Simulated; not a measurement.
## AgPt: strain energy, fitted

AgPt, R-3m, a = 2.814 Å, c = 14.365 Å. The structure is a Materials Project entry; whether it is the stable form wasn't checked. The program: PBE, PAW, 420 eV, Γ-centred 15×15×4 mesh on 6 atoms, Gaussian smearing 0.10 eV; no spin polarisation. Series: biaxial strain in the a-b plane, c and atoms relaxed; x is the strain in per cent. y is the free energy over the unstrained cell, V0 = 16.423 Å³/atom.

| x (%) | y (meV/atom) |
| --- | --- |
| -4.5 | 78.13 |
| -3.0 | 30.27 |
| -1.5 | ? |
| 0.0 | 0.00 |
| 1.5 | 7.74 |
| 3.0 | 26.42 |
| 4.5 | 53.78 |

Question: Fit y = c2 x² + c3 x³ to the other rows, turn c2 into a modulus, and predict the missing energy.

Answer: Least squares on the rows shown. y = 3.2413 x² − 0.12841 x³. In eV per unit strain² c2 is 32.41; M is the biaxial modulus (E = M V0 ε²): 32.41 × 160.2 / (16.423) = 316 GPa. With a term in x⁴ added, the coefficient of x² becomes 3.110, 4 % less, which shows how far this figure hangs on the form. At x = -1.5 the fit asked for gives 7.73 meV/atom. The run gave 6.03 meV/atom, so the fit is 1.70 meV/atom too high, within twice the rms miss on the fitted rows (1.23 meV/atom).

Spin–orbit coupling is left out, which can shift energies with elements as heavy as these.

Wall time of the runs with 6 atoms in the input, where recorded: PBE single point, 23 s; PBE cell relaxation (6 runs), 61 to 91 s each. They ran on one thread (processor not recorded). This isn't a like-for-like benchmark. The program was a development build.
